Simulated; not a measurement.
**LaGa$_{2}$: reading a single point**

```
Ga La
1.0
     4.36652    0.00000    0.00000
    -2.18326    3.78152    0.00000
     0.00000    0.00000    4.46978
Ga La
2 1
Cartesian
  -0.0002 2.5211 2.2349
  2.1830 1.2604 2.2349
  0.0000 0.0000 0.0000
```

Method: PBE, no spin polarisation; PAW, plane waves to 420 eV, 9×9×8 Γ-centred mesh, fermi-dirac occupations (width 0.1 eV), atoms fixed.

**Question.** Give the Bader charges.

**Answer.** Bader charges in e: La +1.35, Ga -0.67. In the mean La gives up most and Ga takes most.

**Question.** Metal or insulator?

**Answer.** It is a metal, with about 1.7 states/eV a cell as the mean within 0.25 eV of the Fermi level, mostly La d (61 %) and Ga p (30 %).

**Question.** What do density and ELF say about some of the short contacts?

**Answer.** Ga–Ga at 2.52 Å: least valence density 0.35 e/Å³ and ELF 0.53 there. La–Ga at 3.37 Å: least valence density 0.12 e/Å³ and ELF 0.16 there. Both are smooth PAW fields, read partly inside the augmentation spheres.

**Question.** Is it stable against the elements?

**Answer.** -0.70 eV an atom against the elements' usual phases (free molecules for gases, crystals otherwise, with no correction for O₂ or N₂), so it is bound against them; other compounds may still compete. Relaxing would lower it.

Origin: a database entry at a rescaled volume. Caveats: f levels without a U or exact exchange are poorly placed.

The run behind this (3 atoms in its input) took 24 s on one thread (processor not recorded). The program was a development build.
